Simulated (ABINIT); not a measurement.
NbRu:

```
CELL_PARAMETERS angstrom
2.32893 -1.63712 0.00000
2.32893 1.63712 0.00000
-0.01449 0.00000 4.23709
ATOMIC_POSITIONS crystal
Ru 0.50000 0.50000 0.50000
Nb 0.00000 0.00000 0.00000
```

The cell comes from a database or a generator and needn't be the stable form of this composition.

Base run:

* Program: ABINIT 10.8.3 (patched build)
* Functional: RPBE
* Potentials or basis: JTH PAW PBE v2.0
* Cutoff: 517 eV
* k mesh: 10 × 10 × 6
* Occupations: fermi-dirac, width 0.05 eV
* Spin: no spin polarisation

Its results: band gap on the k mesh none (metal or under the smearing width); pressure 0.5 GPa.

**Question.** After a change of settings the same cell gave: band gap on the k mesh none (metal or under the smearing width); pressure -0.4 GPa. Which change was it?
A. functional from RPBE to revPBE
B. functional from RPBE to r2SCAN
C. functional from RPBE to AM05
D. functional from RPBE to PBE

**Answer.** A.

Caveats: the PAW data sets were made with another functional, which shifts forces and pressure a little.

Timing: 12 timed runs behind this (inputs of 2 atoms) took 73 s to 4.9 min of wall time each (median 81 s), on one thread of Arm Neoverse V2. For example: revPBE single point, 79 s; SCAN single point, 4.9 min. Each time covers all that its run computed. The hosts were shared, so the times are rough.
